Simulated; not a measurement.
## Mg₂SiS₄ — electrostatic potentials at the Mg nuclei

Cell: a Materials Project structure (computed, not necessarily an observed phase), atoms as given.

Space group Pnma (No. 62); a = 12.7074, b = 7.4328, c = 5.9278 Å.

| site | Wyckoff | site symmetry | x | y | z |
| --- | --- | --- | --- | --- | --- |
| Mg1 | 4a | -1 | 0.0000 | 0.5000 | 0.0000 |
| Mg5 | 4c | .m. | 0.7685 | 0.7500 | 0.4922 |
| Si | 4c | .m. | 0.5894 | 0.7500 | 0.9061 |
| S13 | 4c | .m. | 0.5923 | 0.7500 | 0.2608 |
| S17 | 4c | .m. | 0.4349 | 0.7500 | 0.7616 |
| S21 | 8d | 1 | 0.6661 | 0.5244 | 0.7537 |

One atom of each set is listed.

Computed with an electronic-structure code: DFT, PBE, plane waves and PAW, scalar-relativistic, 420 eV cutoff, Γ-centred 3×4×5 k-points, Fermi–Dirac smearing 0.02 eV.

The potential at a nucleus is that of all electrons and the other nuclei. A higher potential binds the core electrons more strongly, so differences between sites of one element are the initial-state part of core-level shifts.

(1) Rank the Mg sites by the potential at the nucleus, lowest first, and give each against the lowest.
A. Mg1: 6 S at 2.56–2.62 Å
B. Mg5: 6 S at 2.57–2.63 Å

Results:

(1) A (0.00 V), B (0.34 V).

Timing: a run of the calculation behind this (28 atoms in its input) took 2.3 min on one thread of Intel Xeon Platinum 8259CL (Skylake/Cascade Lake). Launch command: `dft run input.yaml --threads 1 --pin off --max-ram 2560MiB --backend cpu --events-out ev --progress --plain --runs-dir out`. The host was shared, so the time is rough. The program was a development build.
